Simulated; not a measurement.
Runs of the program on SbAs. Symmetry: R3m, No. 160, trigonal system. The conventional cell has a = 4.065 Å, b = 4.065 Å, c = 11.150 Å, α = 90.00°, β = 90.00°, γ = 120.00°. Sb (site symmetry 3m) has 3 As at 2.73 Å as nearest neighbours. As (site symmetry 3m) is surrounded by 3 Sb at 2.73 Å. The cell is a database's computed one.

```csv
task,level,k mesh,cutoff (eV),smearing,gap on the mesh (eV),pressure (GPa),largest force (eV/Å)
single point,PBE,8 × 8 × 8,251,gaussian 0.028 eV,none,1.2,0.16
single point,LDA,8 × 8 × 8,251,gaussian 0.01 eV,none,-3.0,-
single point,PBE,8 × 8 × 8,251,gaussian 0.021 eV,none,1.2,0.16
single point,PBE,8 × 8 × 8,251,gaussian 0.026 eV,none,1.2,0.16
band structure,LDA,8 × 8 × 8,251,fermi-dirac 0.05 eV,-,-3.0,-
phonons,LDA,6 × 6 × 6,272,fermi-dirac 0.05 eV,none,-,(a)
single point,PBE,8 × 8 × 8,251,gaussian 0.011 eV,none,1.2,0.16
elastic constants,PBEsol,6 × 6 × 6,272,fermi-dirac 0.05 eV,none,-2.0,-
```

Alike in all rows: potentials or basis all-electron LAPW, scalar-relativistic; no spin polarisation; cell as given; basis error allowed 0.001 eV/atom.

**Question.** Estimate the missing entries.

**Answer.** (a) 0.05.

Caveats: the k mesh is thin for a metal, which can move the energy by tens of meV per atom (some runs); spin-orbit coupling is left out, which moves the levels of the heavy elements (some runs); a metal's response needs a denser mesh (some runs); elastic constants of metals need much finer meshes, so these are rough (some runs).

A k mesh can miss the band edges, and the runs leave out spin-orbit coupling on As, Sb.

A gap of «none» marks a metal or a gap under the smearing width.

Wall times: PBE single point (4 runs, 2 atoms), 23 to 26 s each; LDA single point (2 atoms), 26 s; LDA band structure (2 atoms), 26 s; LDA phonon run, 1.7 min; PBEsol elastic-constant run (2 atoms), 7.6 min. They ran on one thread of Arm Neoverse V2. Launch command: `dft run input.yaml --threads 1 --pin off --max-ram 3072MiB --backend cpu --events-out ev --progress --plain --runs-dir out`. This isn't a like-for-like benchmark. The hosts were shared, so the times are rough. The program was a development build.
